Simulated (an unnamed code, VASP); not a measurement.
Given: the input of a run of the unnamed code on CdS.

File input.yaml:

```yaml
crystal:
  lattice:
    - [4.2611695877, 0.0, 0.0]
    - [-2.1305847939, 3.6902811128, 0.0]
    - [0.0, 0.0, 5.80417294]
  atoms:
    - { symbol: Cd, position: [0.0, 0.0, 0.44269192] }
    - { symbol: S, position: [0.6666666667, 0.3333333333, 0.43430808] }
hamiltonian:
  xc: pbe
  pseudopotentials: { kind: paw }
kpoints:
  mp_grid: { grid: [7, 7, 5] }
scf:
  occupations: { method: fermi_dirac, width: 0.05 }
output:
  forces: true
  stress: true
  eigenvalues: true
```

Potentials or basis: unnamed-code PAW.

The run is started by

```console
$ dft run input.yaml --threads 2 --pin off --max-ram 5120MiB --backend cpu --events-out ev --progress --plain --runs-dir out
```

Problem. Set up the same calculation for VASP 6.6.1. Potentials there: VASP PAW PBE potentials, release 64 (Cd, S).

Solution. As run (the cutoff follows the program's own potentials):

The input INCAR:

```
SYSTEM = CdS
PREC = Accurate ; ENCUT = 520
EDIFF = 1E-7 ; ISMEAR = -1
SIGMA = 0.05 ; LREAL = .FALSE.
LASPH = .TRUE. ; NELM = 100
ALGO = Normal ; ISIF = 2
LWAVE = .FALSE. ; LCHARG = .TRUE.
GGA = PE ; LELF = .TRUE.
LVHAR = .TRUE. ; NBANDS = 16
```

File KPOINTS:

```
Automatic mesh
0
G
  7 7 5
  0 0 0
```

The input POSCAR:

```
CdS
1.0
    4.2611695877      0.0000000000      0.0000000000
   -2.1305847939      3.6902811128      0.0000000000
    0.0000000000      0.0000000000      5.8041729400
Cd S
1 1
Direct
    0.0000000000      0.0000000000      0.4426919200
    0.6666666667      0.3333333333      0.4343080800
```

Potentials or basis: VASP PAW PBE potentials, release 64 (Cd, S).

Run with:

```sh
$ cat potpaw_PBE.64/Cd/POTCAR potpaw_PBE.64/S/POTCAR > POTCAR
$ mpirun -np 1 vasp_std > vasp.out
```

Both were run:

|  | VASP | unnamed code | unnamed code less VASP |
| --- | --- | --- | --- |
| gap on the k mesh at the Fermi level (eV) | 1.47 | 1.47 | -0.002 |
| least direct gap on the mesh (eV) | 1.48 | 1.47 | -0.002 |
| pressure (GPa) | -0.1 | -0.2 | -0.18 |
| largest component of the traceless stress (GPa) | 0.06 | 0.25 | +0.195 |
| rms of the force components (eV/Å) | 0.001 | 0.003 | +0.0018 |

Atom by atom the forces differ by 0.002 eV/Å (rms over components). The two sets of potentials don't hold the same shells in valence.

Caveats: an odd mesh through Γ misses points on the zone boundary, where band edges often lie (VASP); odd divisions of the mesh miss points on the zone boundary, where band edges often lie, so the gap on the mesh can be too wide (unnamed code). A hybrid or GW would open this gap; PBE tends to underestimate it.

Run times:

- unnamed code: 6.4 s of wall time on 2 threads of an AMD EPYC (Zen 3), started by `dft run input.yaml --threads 2 --pin off --max-ram 5120MiB --backend cpu --events-out ev --progress --plain --runs-dir out`.

Each run was timed once on a shared host, so it is rough. A time includes anything else that the run computed. The unnamed code was a development build.
